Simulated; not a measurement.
Input of a run:

input.yaml

```yaml
crystal:
  lattice:
    - [3.0, 0.0, 0.0]
    - [0.0, 3.0, 0.0]
    - [0.0, 0.0, 3.38]
  atoms:
    - { symbol: Ru, position: [0.5, 0.5, 0.5] }
    - { symbol: Nb, position: [0.0, 0.0, 0.0] }
hamiltonian:
  xc: pbesol
  pseudopotentials: { kind: paw }
kpoints:
  mp_grid: { grid: [9, 9, 8] }
scf:
  occupations: { method: fermi_dirac, width: 0.05 }
output:
  forces: true
  stress: true
  eigenvalues: true
relax:
  f_tol: 0.01
  max_steps: 40
  cell: { stress_tol: 0.05, p_target: 30.0 }
```

Potentials or basis: built-in PAW.

Launch:

```console
$ dft run input.yaml --threads 2 --pin off --max-ram 5632MiB --backend cpu --events-out ev --progress --plain --runs-dir out
```

(1) Estimate the band gap on the k mesh.

(2) What does it give for the relaxed cell?

(3) What does it give for the relaxed volume?

(4) What does it give for the space group after relaxing (to 0.05 Å)?

## Answers

(1) none (metal or under the smearing width).

(2) a = 2.939 Å, b = 2.939 Å, c = 3.255 Å, α = 90.00°, β = 90.00°, γ = 90.00°.

(3) 14.06 Å³/atom.

(4) P4/mmm (No. 123).

Caveat: the PAW data sets come from PBE, with cores solved anew for the run's functional, which leaves a small shift of forces and pressure.

Run time: the PBEsol cell relaxation behind this (2 atoms in its input) needed 9.6 s of wall time on 2 threads of Arm Neoverse V2, with a peak memory of 0.34 GiB. The host was shared, and the program was a development build.
